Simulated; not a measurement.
Understanding TlF from first principles

Level of theory: DFT, r²SCAN, scalar-relativistic, no spin polarisation; plane waves to 500 eV with PAW datasets, 8×8×8 k-mesh, Gaussian smearing of 0.05 eV. The datasets are the program's generated set soft_2.

The chain of runs began from a cell as deposited in COD, expanded in volume. The relaxation changed the space group from Fmmm to I4/mmm (read at 0.02 Å), so the results may not describe the measured structure. At a tolerance of 0.15 Å the relaxed cell reads as Fm-3m. The database's entry of this formula in the relaxed cell's space group, I4/mmm, not the entry of the start, has axes of 3.804 × 3.804 × 6.120 Å and 22.14 Å³/atom (1970), the relaxed one 3.940 × 3.940 × 5.554 Å and 21.56.

The relaxed structure (symmetry read at 0.01 Å). The structure is tetragonal, space group I4/mmm (No. 139). The conventional cell has a = 3.940 Å, b = 3.940 Å, c = 5.554 Å, α = 90.00°, β = 90.00°, γ = 90.00°. Around Tl (site symmetry 4/mmm) lie 6 F at 2.78 to 2.79 Å. F (site symmetry 4/mmm) is surrounded by 6 Tl at 2.78 to 2.79 Å. (Shells end 15 % past the nearest neighbour.)

Problem. What kind of gap is it?

Solution. It is direct, 2.38 eV. Within 0.6 eV of the edges the projected states are 53 % F 2p at the top of the valence band and 87 % Tl 6p at the bottom of the conduction band. The valence edge mixes anion p with metal states, so the bond is partly covalent and the gap isn't a plain transfer from F to Tl.

Problem. What fixes the bond lengths?

Solution. Shannon's ionic radii give a check on the bond lengths: Tl⁺ with 6 neighbours 1.50 Å + F⁻ 1.33 Å = 2.83 Å against a computed mean of 2.78 Å. Sums and bonds agree within 3 %, so ion sizes set the bond lengths.

Problem. How ionic is it?

Solution. Bader charges against formal ones: Tl +0.83 (+1), F −0.83 (−1). The cations give up 83 % of the formal charge; Bader charges stay under formal ones because the anions' density reaches into the cations' basins, though a share this high marks a strongly ionic bond.

Problem. How stiff is it, in energy terms?

Solution. B0·V0 = 39.0 GPa × 21.56 Å³ = 5.24 eV/atom sets the scale: near the minimum ΔE ≈ ½ B0 V0 x², with x = V/V0 − 1, and a pressure of 0.4 GPa squeezes the volume by about 1 %. At the ends of the curve: x = −4.0 % predicts 4.2 meV/atom and the run gives 4.5; x = +7.0 % predicts 12.9 meV/atom and the run gives 11.2. The curve is steeper than the parabola on the compressed side and flatter on the expanded side: the bulk modulus rises with pressure.

Problem. Which Debye temperature follows from the elastic moduli?

Solution. K = 39 GPa and G = 10.1 GPa (Hill). With a density of 8.603 g/cm³ (mean mass 111.7 u, 21.56 Å³/atom), K = 39.0 and G = 10.06 GPa from the unrounded constants, v_l = √((K + 4G/3)/ρ) = 2470 m/s and v_t = √(G/ρ) = 1080 m/s. The mean [(1/v_l³ + 2/v_t³)/3]^(−1/3) is 1220 m/s, and θ_D = (ħ/k_B)(6π²/V)^(1/3) v_m ≈ 131 K, with V the volume an atom.

All results together:

| Quantity | Value |
| --- | --- |
| Volume | 21.56 Å³/atom |
| Band gap | 2.38 eV |
| Smallest direct gap | 2.38 eV |
| Bader charges | Tl 0.83; F -0.83 e |
| Formation energy from the elements (0 K, uncorrected) | -1.82 eV/atom |
| Bulk modulus (Birch–Murnaghan) | 39 GPa |
| Pressure derivative B0′ | 5.1 |
| Shear modulus (Hill) | 10.1 GPa |
| Young's modulus | 28 GPa |
| Poisson's ratio | 0.38 |
| Elastically stable | yes |

Kohn–Sham gaps of semilocal functionals lie under measured ones, often by a third or more. For elements this heavy, spin–orbit coupling would shift levels and gaps; it isn't included here.

Wall time of the runs with 2 atoms in the input, where recorded: r2SCAN fixed-volume relaxation (5 runs), 2.1 to 2.9 s each; r2SCAN single point, 6.4 s; r2SCAN elastic-constant run, 16 s. They ran on 4 threads of AMD EPYC 9R45 (Zen 5). Launch command: `dft run input.yaml --threads 4 --pin off --max-ram 7168MiB --backend cpu --events-out ev --progress --plain --runs-dir out`. The times give a sense of scale, and aren't a controlled comparison. The hosts were shared with other jobs. The program was a development build.
